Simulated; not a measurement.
## CdAu under strains and displacements

The calculation used an electronic-structure code, DFT PBE, scalar-relativistic, plane waves, PAW.

Cutoff 420 eV; k points 12×12×12 on the computed 2-atom cell (Γ-centred); Gaussian smearing, width 0.10 eV; no spin polarisation.

Reference cell:

```
CELL_PARAMETERS angstrom
3.34000 0.00000 0.00000
0.00000 3.34000 0.00000
0.00000 0.00000 3.34000
ATOMIC_POSITIONS crystal
Cd 0.50000 0.50000 0.50000
Au 0.00000 0.00000 0.00000
```

Each variant moves atoms of this cell by the vectors given, if any (Å), and then applies a symmetric strain (tensor components, Cartesian axes). The reference cell isn't relaxed at this level. Energies are per atom at zero smearing, counted from the lowest variant. Pressure is positive in compression.

1. strain (xx yy zz yz xz xy, %) -0.73 -0.18 -0.13 0.17 0.29 1.00; moves: Cd1 (-0.055, 0.005, -0.024); Au2 (0.055, -0.005, 0.024)
2. strain (xx yy zz yz xz xy, %) 4.63 4.63 4.63 0.00 0.00 0.00
3. strain (xx yy zz yz xz xy, %) -2.77 0.24 0.24 0.00 0.00 0.00; moves: Cd1 (0.150, 0.000, 0.000); Au2 (-0.150, 0.000, 0.000)
4. strain (xx yy zz yz xz xy, %) 1.74 1.74 -7.26 0.00 0.00 0.00
5. strain (xx yy zz yz xz xy, %) 4.54 4.54 4.54 0.00 0.00 0.00
6. strain (xx yy zz yz xz xy, %) 0.47 0.47 0.47 0.00 0.00 0.00
7. strain (xx yy zz yz xz xy, %) 0.49 -1.01 -1.01 0.00 0.00 0.00
8. strain (xx yy zz yz xz xy, %) 3.55 3.55 3.55 0.00 0.00 0.00

```
result  ΔE (meV/atom) P (GPa) largest force (eV/Å)
     A           28.4     6.39                  0.51
     B           35.8    -6.37                  0.00
     C          112.9    11.11                  1.23
     D            0.0     2.85                  0.00
     E           15.2     6.29                  0.00
     F           37.9    -6.50                  0.00
     G           40.7     9.87                  0.00
     H           14.9    -4.73                  0.00
```

(1) Which variant gave which result?

Spin–orbit coupling is left out, which can shift energies with elements as heavy as these.

## Answers

(1) A is 1, B is 5, C is 3, D is 6, E is 7, F is 2, G is 4, H is 8.

Timing: 8 timed runs behind this (PBE single point; inputs of 2 atoms) took 4.6 to 53 s of wall time each (median 9.7 s), on one thread (processor not recorded). Launch command: `dft run input.yaml --threads 1 --pin off --max-ram 1331MiB --backend cpu --events-out ev --progress --plain --runs-dir out`. The program was a development build.
